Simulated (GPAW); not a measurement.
A run of GPAW 26.7.0:

Contents of run.py:

```python
from ase.dft.bandgap import bandgap
from ase.io import read, write
from ase.units import GPa
from gpaw import GPAW, PW, setup_paths

setup_paths.insert(0, '.')

atoms = read('TiNi.xyz')
atoms.set_initial_magnetic_moments([1.0, 1.0])

calc = GPAW(mode=PW(1100),
            xc='PBE',
            kpts={'size': (9, 9, 9), 'gamma': True},
            occupations={'name': 'fermi-dirac', 'width': 0.05},
            setups='sg15',
            nbands=-13,
            convergence={'density': 1e-05, 'energy': 1e-05},
            maxiter=150,
            txt='gpaw.txt')
atoms.calc = calc
energy = atoms.get_potential_energy()
forces = atoms.get_forces()
stress = atoms.get_stress()
calc.write('gs.gpw')
write('result.traj', atoms)
print(f'Energy: {energy:.6f} eV')
print('Forces (eV/A):')
print(forces.round(4))
print('Stress (GPa):', (stress / GPa).round(3))
print('Moments:', calc.get_magnetic_moments().round(3))
print('Fermi level:', round(calc.get_fermi_level(), 4), 'eV')
print(f'Gap: {bandgap(calc)[0]:.4f} eV, direct: {bandgap(calc, direct=True)[0]:.4f} eV')
```

TiNi.xyz

```xyz
2
Lattice="2.9880661300 0.0000000000 0.0000000000 0.0000000000 2.9880661300 0.0000000000 0.0000000000 0.0000000000 2.9880661300" Properties=species:S:1:pos:R:3 pbc="T T T"
Ni     0.0000000000      0.0000000000      0.0000000000
Ti     1.4940330650      1.4940330650      1.4940330650
```

Potentials or basis: SG15 ONCV 1.2, pw.

Launch:

```bash
$ OMP_NUM_THREADS=1 python run.py
```

Hardware: 1 thread of Arm Neoverse V1 (shared host).

Task: How long does it take, and how much memory?

Result: It took 2.3 min on 1 thread of Arm Neoverse V1, with other jobs on the host, peak memory 0.25 GiB. Counts: scf iterations 17, plane waves 2248, bands 29, k points 35.
